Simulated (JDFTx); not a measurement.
Crystal: SrB6.

```
CELL_PARAMETERS angstrom
4.19000 0.00000 0.00000
0.00000 4.19000 0.00000
0.00000 0.00000 4.19000
ATOMIC_POSITIONS crystal
Sr 0.00000 0.00000 0.00000
B 0.50000 0.79300 0.50000
B 0.50000 0.20700 0.50000
B 0.79300 0.50000 0.50000
B 0.20700 0.50000 0.50000
B 0.50000 0.50000 0.79300
B 0.50000 0.50000 0.20700
```

```yaml
Program: JDFTx 1.7.0 (patched build)
Task: relaxation of cell and atoms
Functional: PBEsol
Potentials_or_basis: PseudoDojo-SR-PBEsol-0.4.1-standard with smoothed tails
Cutoff: 1034 eV
Density_cutoff: 8272 eV
k_mesh: 6 × 6 × 6
Occupations: fermi-dirac, width 0.05 eV
Spin: no spin polarisation
```

At the start: pressure -0.2 GPa; volume 10.51 Å³/atom.

Problem. How do energy, volume and symmetry change on relaxing?

Solution. Over 8 steps the energy falls by 7.9 meV/atom and the volume is 10.39 Å³/atom (-1.1 %); space group Pm-3m (No. 221, to 0.05 Å).

Step by step:
```csv
step,energy change (eV),largest force (eV/Å),pressure (GPa),volume (Å³)
1,0.0000,0.9893,-0.17,73.56
2,-0.0428,0.4108,-1.07,73.55
3,-0.0531,0.0001,-1.24,73.37
4,-0.0540,0.0082,-0.98,73.25
5,-0.0554,0.0266,-0.13,72.85
6,-0.0555,0.0032,0.04,72.75
7,-0.0555,0.0001,0.03,72.76
8,-0.0555,0.0002,0.02,72.76
```

Final structure:
```xyz
7
Lattice="4.1748 0.0000 0.0000 0.0000 4.1748 0.0000 0.0000 0.0000 4.1748" Properties=species:S:1:pos:R:3 pbc="T T T"
Sr    0.0000    0.0000    0.0000
B     2.0874    3.3287    2.0874
B     2.0874    0.8461    2.0874
B     3.3287    2.0874    2.0874
B     0.8461    2.0874    2.0874
B     2.0874    2.0874    3.3287
B     2.0874    2.0874    0.8461
```

Cost: the PBEsol cell relaxation behind this (7 atoms in its input) took 10 min (wall time) on one thread of Intel Xeon Platinum 8259CL (Skylake/Cascade Lake). The command was `jdftx -c 1 -i SrB6.in -o SrB6.out`. The host was shared with other jobs.
